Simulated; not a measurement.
What moves the pressure of LaP?

```
CELL_PARAMETERS angstrom
0.00000 3.03325 3.03325
3.03325 0.00000 3.03325
3.03325 3.03325 0.00000
ATOMIC_POSITIONS crystal
La 0.00000 0.00000 0.00000
P 0.50000 0.50000 0.50000
```

Atoms are numbered in the order listed.

The cell is the one relaxed in the Materials Project (mp-2384), not relaxed further here; entries there can be hypothetical.

Computed with DFT, r2SCAN, all-electron LAPW, scalar-relativistic.

Settings: a Γ-centred 12×12×12 k mesh, Fermi–Dirac smearing of 0.05 eV, basis error target 1 meV/atom, no spin polarisation.

Spin–orbit coupling is off unless a change turns it on.

In this reference run the pressure is 0.2 GPa (positive in compression). Each change below is made alone, on the same k mesh, with fractional coordinates held unless an atom is moved; x, y and z are the Cartesian axes.

(1) Order the changes by the shift of the pressure, most negative first.
A. atom 2 (P) moved by (0.2000, 0.0000, 0.0000) Å
B. volume scaled by 0.98
C. equal xy, yz and zx engineering shear strains of +4 %
D. volume scaled by 1.02

Results:

(1) D (-1.5 GPa), C (0.0 GPa), A (+0.6 GPa), B (+1.6 GPa).

Cost: 5 timed runs behind this (inputs of 2 atoms) took 11 to 55 s of wall time each (median 14 s), on one thread of Arm Neoverse V1 (where recorded). Launch command of the longest: `dft run input.yaml --threads 1 --pin off --max-ram 2048MiB --backend cpu --events-out ev --progress --plain --runs-dir out`. Some hosts were shared with other jobs. The program was a development build.
